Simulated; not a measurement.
**How the vibrations of ZrO₂ change with volume**

Computed with DFT PBEsol, scalar-relativistic, plane waves, PAW. Cutoff 420 eV, 8×8×8 k-points (Γ-centred), fixed occupations. No spin polarisation. Phonons by linear response, acoustic sum rule imposed.

The cell, relaxed at this level:
```
CELL_PARAMETERS angstrom
0.00000 2.53202 2.53202
2.53202 0.00000 2.53202
2.53202 2.53202 0.00000
ATOMIC_POSITIONS crystal
Zr 0.00000 0.00000 0.00000
O 0.25000 0.25000 0.25000
O 0.75000 0.75000 0.75000
```

Cells at 0.98 and 1.02 times the equilibrium volume were relaxed in shape and atoms as far as symmetry leaves them free; γ = −d ln ν / d ln V, modes matched by rank.

(1) Give the optical frequencies at Γ without the LO field (cm⁻¹) at the three volumes and the mode Grüneisen parameters.

(2) What pressures hold the two strained cells, and what bulk modulus follows?

(3) How does the gap respond?

(4) And the dielectric constants (a third of the trace)?

Answers

(1)
| 0.98 V | V | 1.02 V | γ | degeneracy |
| --- | --- | --- | --- | --- |
| 269 | 246 | 223 | 4.61 | 3 |
| 583 | 566 | 549 | 1.52 | 3 |

(2) 5.38 GPa at 0.98 V and -4.83 GPa at 1.02 V, so B = −dP/d ln V ≈ 255 GPa.

(3) It is 3.38, 3.33 and 3.28 eV at 0.98, 1 and 1.02 V: dE_g/d ln V = -2.6 eV.

(4) ε∞: 5.82, 5.85, 5.87; ε0: 35.7, 40.7, 47.3, in order of rising volume.

This fluorite-type form isn't the usual stable structure of the compound.

Wall times, where recorded: PBEsol single point (2 runs, 3 atoms), 0.53 to 0.55 s each; PBEsol cell relaxation (3 atoms), 5.7 s; PBEsol phonon run (3 runs), 9.6 s to 6.3 min each. They ran on one thread of various AMD EPYC and Arm Neoverse processors. Each time covers all that its run computed. The hosts were shared, so the times are rough. The program was a development build.
